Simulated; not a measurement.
# TiCo3 (Pm-3m): notebook

Runs on TiCo3. Level: PBEsol. Tasks: band structure.

All numbers are computed with an electronic-structure code; they aren't measurements. Logs are shortened: lines on timing, memory, paths and dates and some standing lists are left out, and cuts for length are marked.

## Step 1: The crystal as given

Symmetry: Pm-3m, No. 221, cubic system. Conventional cell: a = 3.571 Å, b = 3.571 Å, c = 3.571 Å, α = 90.00°, β = 90.00°, γ = 90.00°. Around Co (site symmetry 4/mmm) lie 8 Co at 2.53 Å and 4 Ti at 2.53 Å. Around Ti (site symmetry m-3m) lie 12 Co at 2.53 Å.

## Step 2: Band structure, PBEsol, collinear spin, ferromagnetic start

Input file input.yaml:

```yaml
crystal:
  lattice:
    - [3.571, 0.0, 0.0]
    - [0.0, 3.571, 0.0]
    - [0.0, 0.0, 3.571]
  atoms:
    - { symbol: Co, position: [0.5, 0.5, 0.0], spin: 2.0 }
    - { symbol: Co, position: [0.5, 0.0, 0.5], spin: 2.0 }
    - { symbol: Co, position: [0.0, 0.5, 0.5], spin: 2.0 }
    - { symbol: Ti, position: [0.0, 0.0, 0.0], spin: 1.0 }
kpoints:
  mp_grid: { grid: [8, 8, 8] }
  band_path:
    path:
      - [0.0, 0.0, 0.0]
      - [0.0, 0.5, 0.0]
      - [0.5, 0.5, 0.0]
      - [0.0, 0.0, 0.0]
      - [0.5, 0.5, 0.5]
      - [0.0, 0.5, 0.0]
    npoints: 10
scf:
  occupations: { method: fermi_dirac, width: 0.05 }
hamiltonian:
  xc: pbesol
  pseudopotentials: { kind: all_electron, lapw: { basis_error: 0.002 } }
magnetization:
  spin_polarized: true
output:
  forces: true
  stress: true
  eigenvalues: true
```

Potentials or basis: all-electron LAPW, scalar-relativistic.

Command:

```
> dft run input.yaml --threads 4 --pin off --max-ram 12288MiB --backend cpu --events-out ev --progress --plain --runs-dir out
```

What it wrote:

```text
Warning: RAYON_NUM_THREADS=4 ignored (pool sized by the plan → 4); use --threads N
LAPW: plane waves up to 8.506 Å⁻¹, error target 2.0e-3 eV per atom; small_component_spin mean_spin; Ti in spheres of 1.263 Å, 12 of its electrons in bands, Dirac shells []; Co in spheres of 1.263 Å, 17 of its electrons in bands, Dirac shells [] (how accurate: hamiltonian.pseudopotentials.lapw.basis_error, Limitations)
Engine: dft, aarch64-unknown-linux-gnu
Pseudopotentials: kind: all_electron
Pseudopotential: Co, LAPW, valence charge 17, lapw/all_electron/scalar/gaussian/Co, Koelling and Harmon's equation, gaussian nucleus
Pseudopotential: Ti, LAPW, valence charge 12, lapw/all_electron/scalar/gaussian/Ti, Koelling and Harmon's equation, gaussian nucleus
Functional definition: PBEsol
  exchange = pbesol_x
  correlation = pbesol_c
Crystal: 4 atoms, lattice volume = 45.538 Å³
Basis set: ecut = 275.6406504579107 eV, 461 PW (Γ), exchange–correlation at level 2
Bands: 42, of which v1, the nominal top of the filled ones, is band 32 counted from 1 (31 counted from 0)
Symmetry: 48 space group operations
Space group: Pm-3m (ITA 221), of the structure as read, at distance tolerance 3.6e-5 Å
Magnetic group: BNS 221.92 (UNI 1594), of the structure as read, at distance tolerance 3.6e-5 Å
k-points: 35 of 512
Non-local potential: Co, projectors of the file, none
Non-local potential: Ti, projectors of the file, none
Initial density: superposition of atomic densities (chi_scale 0.1, normalization cell)
Starting moments: Σ|m| = 7 μB on 4 of 4 sites
Initial wavefunctions: plane waves of lowest kinetic energy (no species holds an atomic orbital)
Functional: x = pbesol(κ = 0.804, μ = 0.12345679012345678), c = pbesol(β = 0.046)
iter 1 solved again at ethr=9.62e-4 eV; its pass at ethr=1.00e-1 eV (dr2=6.06e-1 eV) is discarded
SCF iter   1: F=—  HF=-136862.205429 eV  |F-HF|=—  |Δ(HF+E_count)|=         —  Δρ=5.32e-2 (↑5.32e-2 ↓4.98e-2)  dr2=6.06e-1  dr2_m=1.01e0  M=2.835 μB ∫|m|=3.387 μB  β_m=0.30  ethr=9.62e-4  ⟨swp⟩=2.1  Hψ=20966  notcnv=0
Mixer restart at iter 1: flushing history
preconditioner: auto → Kerker (q_TF=auto, 2.880 Å⁻¹)  [metal: Δε(μ)=0.014 eV  Ē_g=11.102 eV  σ=0.050 eV  W_gap=0.07  n_scr=18 (ndim 8)  ℏωp=33.5 eV  f_vac=0.000  D(μ)=4.60/eV (n_scr^D=56)]
spin=Collinear: Kerker preconditioning applied to the charge; magnetization (m = ρ↑ − ρ↓) channel mixes plain (no charge-response kernel on spin).
SCF iter   2: F=—  HF=-136861.998703 eV  |F-HF|=—  |Δ(HF+E_count)|=   2.07e-1  Δρ=3.76e-2 (↑3.76e-2 ↓3.55e-2)  dr2=1.92e-1  dr2_m=5.25e-1  M=2.750 μB ∫|m|=3.473 μB  β_m=0.62  ethr=9.62e-4  ⟨swp⟩=2.0  Hψ=8998  notcnv=0
SCF iter   3: F=—  HF=-136862.051405 eV  |F-HF|=—  |Δ(HF+E_count)|=   5.27e-2  Δρ=7.45e-3 (↑6.73e-3 ↓7.45e-3)  dr2=1.18e-1  dr2_m=5.62e-3  M=2.527 μB ∫|m|=3.486 μB  β_m=0.56  ethr=3.05e-4  ⟨swp⟩=2.0  Hψ=8984  notcnv=0
iter 4 solved again at ethr=1.17e-5 eV; its pass at ethr=1.88e-4 eV (dr2=7.40e-3 eV) is discarded
SCF iter   4: F=—  HF=-136862.009724 eV  |F-HF|=—  |Δ(HF+E_count)|=         —  Δρ=1.87e-3 (↑1.87e-3 ↓1.56e-3)  dr2=7.39e-3  dr2_m=9.09e-5  M=2.501 μB ∫|m|=3.549 μB  β_m=0.78  ethr=1.17e-5  ⟨swp⟩=2.0  Hψ=14794  notcnv=0
the basis was enlarged: its passes take 943.2 KiB over the memory plan, 4 of 4 planned eigensolver slots
SCF iter   5: F=—  HF=-136862.014498 eV  |F-HF|=—  |Δ(HF+E_count)|=   4.77e-3  Δρ=1.80e-3 (↑1.80e-3 ↓1.30e-3)  dr2=8.26e-3  dr2_m=4.53e-5  M=2.512 μB ∫|m|=3.574 μB  β_m=0.62  ethr=1.17e-5  ⟨swp⟩=2.0  Hψ=8343  notcnv=0
SCF iter   6: F=—  HF=-136862.011402 eV  |F-HF|=—  |Δ(HF+E_count)|=   3.10e-3  Δρ=8.91e-4 (↑8.91e-4 ↓7.06e-4)  dr2=1.92e-3  dr2_m=1.08e-5  M=2.501 μB ∫|m|=3.570 μB  β_m=0.81  ethr=1.17e-5  ⟨swp⟩=2.0  Hψ=8343  notcnv=0
SCF iter   7: F=—  HF=-136862.011461 eV  |F-HF|=—  |Δ(HF+E_count)|=   5.97e-5  Δρ=3.25e-4 (↑3.25e-4 ↓1.91e-4)  dr2=1.96e-4  dr2_m=6.12e-6  M=2.507 μB ∫|m|=3.587 μB  β_m=0.90  ethr=3.05e-6  ⟨swp⟩=2.0  Hψ=8343  notcnv=0
SCF iter   8: F=—  HF=-136862.011453 eV  |F-HF|=—  |Δ(HF+E_count)|=   8.44e-6  Δρ=4.91e-5 (↑4.91e-5 ↓2.34e-5)  dr2=2.13e-6  dr2_m=3.29e-7  M=2.509 μB ∫|m|=3.595 μB  β_m=0.95  ethr=3.11e-7  ⟨swp⟩=2.0  Hψ=8343  notcnv=0
SCF iter   9: F=—  HF=-136862.011451 eV  |F-HF|=—  |Δ(HF+E_count)|=   1.96e-6  Δρ=1.03e-5 (↑1.03e-5 ↓5.23e-6)  dr2=1.81e-7  dr2_m=8.98e-9  M=2.510 μB ∫|m|=3.597 μB  β_m=0.94  ethr=3.38e-9  ⟨swp⟩=2.0  Hψ=8343  notcnv=0
SCF iter  10: F=—  HF=-136862.011451 eV  |F-HF|=—  |Δ(HF+E_count)|=   2.38e-8  Δρ=3.83e-6 (↑3.83e-6 ↓2.81e-6)  dr2=9.88e-9  dr2_m=2.84e-9  M=2.510 μB ∫|m|=3.597 μB  β_m=0.97  ethr=2.87e-10  ⟨swp⟩=2.0  Hψ=8344  notcnv=0
SCF iter  11: F=—  HF=-136862.011451 eV  |F-HF|=—  |Δ(HF+E_count)|=   1.16e-8  Δρ=2.52e-6 (↑1.11e-6 ↓2.52e-6)  dr2=7.49e-9  dr2_m=6.49e-10  M=2.510 μB ∫|m|=3.597 μB  β_m=0.98  ethr=1.57e-11  ⟨swp⟩=2.6  Hψ=8421  notcnv=0
SCF iter  12: F=-136862.011451 eV  HF=-136862.011451 eV  |F-HF|=7.86e-9  |Δ(HF+E_count)|=  2.33e-10  Δρ=1.28e-6 (↑8.59e-7 ↓1.28e-6)  dr2=4.53e-9  dr2_m=3.57e-11  M=2.510 μB ∫|m|=3.597 μB  ethr=1.19e-11  ⟨swp⟩=2.0  Hψ=8343  notcnv=0
SCF 1 converged in 12 iterations: F = -136862.011451 eV  dr2 = 4.53e-9
NSCF: frozen V_eff on 51 k-points
SCF converged after 12 iterations
Magnetization: 2.5098 μB (32.7549 up, 30.2451 down)
Absolute magnetization: 3.5972 μB (∫|ρ↑−ρ↓|)
Spin contamination: 0.1307 ħ² per cell (⟨S²⟩ above its minimum at these occupations)
Per-site moments (μB) at R_I (Å): [(1.0036168499557618, 1.2625391389952731), (1.0036168499557618, 1.2625391389952731), (1.0036168499557618, 1.2625391389952731), (-0.36713942851759107, 1.2625391389952731)]
Free energy (F): -136862.011451 eV
Harris-Foulkes:  -136862.011451 eV  (|F-HF|=7.86e-9)
Internal energy: -136861.969291 eV  (E = F + TS)
E sigma→0 (E₀):  -136861.990371 eV
Entropy (-TS):   -0.042160 eV (-10.540 meV/atom)
Fermi energy:    18.691926 eV
--- Per-component energies (eV) ---
  E_band       = -806.996866
  E_kinetic    = 138757.459585
  E_xc         = -5895.219852
  E_electrostatic = -269724.209024  (all electrons and nuclei)
  E_smearing   = -0.042160  (= −TS)
  E_closure    = 0.000000  (closes the sum)
  E_atoms      = -136826.673092  (free atoms, spherical and without spin; not in F)
  Σ components = -136862.011451   (vs F -136862.011451, Δ=0.00e0)
  Basis errors (estimates in eV, not in F): energy 4.1e-4 per atom: plane waves 3.3e-4 (1.7e-4 summed), levels above the bands 2.7e-74, relativity 2.1e-8, radial functions 7.7e-5, core shells 1.3e-6; eigenvalues (radial functions only) 2.1e-6; not estimated: angular momenta, meshes, grids; target (lapw.basis_error) 2.0e-3; muffin-tin radii Ti 1.263 Å, Co 1.263 Å
--- Forces (eV/Å), atoms counted from 1 ---
  atom   1  Co     0.00000000     0.00000000    -0.00000000
  atom   2  Co     0.00000000    -0.00000000    -0.00000000
  atom   3  Co     0.00000000    -0.00000000     0.00000000
  atom   4  Ti    -0.00000000     0.00000000    -0.00000000
  max |Σ_I F_I| component: 1.30e-30 eV/Å
--- Stress (GPa, compression-positive) ---
       -3.868188       0.000000       0.000000
        0.000000      -3.868188       0.000000
        0.000000       0.000000      -3.868188
  P = ⅓ Tr σ = -3.8682 GPa (-38.682 kbar)
--- Band table (eV; the first three rows and the last of 70) ---
  k-point 0 ↑: bands = ["-76.3742", "-76.3285", "-76.3285", "-39.8991", "-39.8991", "-39.8991", "-39.7032", "-39.7032", "-39.7032", "-39.6798", "-39.6798", "-39.6798", "-37.3453", "-13.7272", "-13.7272", "-13.7272", "10.4826", "14.0178", "14.0178", "14.2774", "14.8219", "14.8219", "14.8219", "16.9936", "16.9936", "16.9936", "17.9029", "17.9029", "18.4367", "18.7520", "18.7520", "18.7520", "20.9817", "20.9817", "21.8249", "21.8249", "21.8249", "22.1562", "22.1562", "22.1562", "29.9235", "30.0882"]
  k-point 1 ↑: bands = ["-76.3727", "-76.3300", "-76.3284", "-39.8958", "-39.8958", "-39.8936", "-39.7044", "-39.7044", "-39.7036", "-39.6874", "-39.6818", "-39.6818", "-37.3429", "-13.7375", "-13.7277", "-13.7277", "10.6931", "14.0971", "14.1476", "14.3620", "14.8912", "14.9082", "14.9082", "16.9128", "17.0473", "17.0473", "17.8217", "17.9140", "18.3577", "18.4426", "18.4426", "18.7522", "20.3187", "20.8944", "21.1520", "21.1520", "21.7003", "22.1408", "23.1361", "23.1361", "29.9050", "29.9993"]
  k-point 2 ↑: bands = ["-76.3684", "-76.3343", "-76.3284", "-39.8874", "-39.8874", "-39.8786", "-39.7087", "-39.7087", "-39.7078", "-39.7044", "-39.6859", "-39.6859", "-37.3372", "-13.7622", "-13.7291", "-13.7291", "11.3015", "14.2176", "14.5022", "14.6141", "15.0872", "15.1653", "15.1653", "16.6882", "17.1647", "17.1647", "17.5980", "17.7780", "17.7780", "17.9213", "18.1412", "18.7527", "18.8745", "20.5114", "20.5114", "20.6811", "21.5028", "22.1046", "24.5435", "24.5435", "29.6763", "29.7373"]
  k-point 34 ↓: bands = ["-75.1316", "-75.1316", "-75.1316", "-38.7229", "-38.6843", "-38.6843", "-38.6843", "-38.5112", "-38.5112", "-38.5112", "-38.4705", "-38.4705", "-37.6496", "-14.0861", "-14.0861", "-14.0861", "14.3882", "14.3882", "14.3882", "15.2239", "17.4855", "17.4855", "17.4855", "17.7965", "17.7965", "17.7965", "17.9294", "17.9294", "18.4643", "19.2799", "19.2799", "19.2799", "19.6826", "19.6826", "19.6826", "21.0759", "21.0759", "21.0759", "21.7526", "21.7526", "27.0600", "27.0600"]
```

Run time: 22 s. Hardware: 4 threads of Arm Neoverse V2, shared host; peak memory 0.69 GiB.

Results:

```
Free energy             : -136862.0115 eV
Pressure                : -3.9 GPa
Band gap along the path : none (metal or under the smearing width)
Net moment              : 2.51 μB per cell
Absolute moment         : 3.60 μB per cell
Site moments            : Co +1.00; Ti -0.37 μB
```

Levels at the corners of the path, in eV from the Fermi level:
Spin up:
| point | band 30 | band 31 | band 32 | band 33 | band 34 | band 35 |
| --- | --- | --- | --- | --- | --- | --- |
| Γ | 0.06 | 0.06 | 0.06 | 2.29 | 2.29 | 3.13 |
| X | -1.10 | -1.10 | -0.65 | 0.06 | 1.11 | 1.11 |
| M | -1.50 | -1.42 | -0.96 | -0.87 | 1.64 | 1.64 |
| Γ | 0.06 | 0.06 | 0.06 | 2.29 | 2.29 | 3.13 |
| R | -0.18 | -0.18 | -0.18 | 0.68 | 0.68 | 0.68 |
| X | -1.10 | -1.10 | -0.65 | 0.06 | 1.11 | 1.11 |
Spin down:
```
point  band 26  band 27  band 28  band 29  band 30  band 31  band 32  band 33  band 34  band 35
    Γ    -0.95     0.41     0.41     1.00     1.18     1.18     1.18     2.69     2.69     3.12
    X    -1.85    -0.67    -0.35    -0.22    -0.22    -0.03     0.59     1.18     1.18     1.18
    M    -1.67    -1.42    -1.28    -0.41    -0.35    -0.35    -0.08     0.09     1.68     1.68
    Γ    -0.95     0.41     0.41     1.00     1.18     1.18     1.18     2.69     2.69     3.12
    R    -0.90    -0.76    -0.76    -0.23     0.59     0.59     0.59     0.99     0.99     0.99
    X    -1.85    -0.67    -0.35    -0.22    -0.22    -0.03     0.59     1.18     1.18     1.18
```

Caveat: the starting moments weren't kept.

[end of part 1 of 2]
